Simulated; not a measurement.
Ga:

```
Ga
1.0
     1.45000   -4.06500    0.00000
     1.45000    4.06500    0.00000
     0.00000    0.00000    3.17000
Ga
2
Direct
  0.13300 0.86700 0.75000
  0.86700 0.13300 0.25000
```

The cell isn't the ideal one: strain_shear_xy = 0.

Base run:

| Property | Result |
| --- | --- |
| Program | unnamed code |
| Functional | PBEsol |
| Potentials or basis | all-electron LAPW, scalar-relativistic |
| Cutoff | 258 eV (chosen from the basis error) |
| Basis error allowed | 0.001 eV/atom |
| k mesh | 10 × 10 × 8 |
| Occupations | fermi-dirac, width 0.05 eV |
| Spin | no spin polarisation |

Its results: pressure -2.1 GPa; largest force 0.210 eV/Å.

**Question.** The run is repeated on the same cell with these changes: functional from PBEsol to r2SCAN. What comes out?

**Answer.** Pressure -1.7 GPa; largest force 0.244 eV/Å.

Of two timed runs behind this (inputs of 2 atoms), the shorter took 22 s of wall time and the longer 55 s, on one thread of AMD EPYC 7R13 (Zen 3) or Intel Xeon Platinum 8375C (Ice Lake). The hosts were shared with other jobs. The program was a development build.
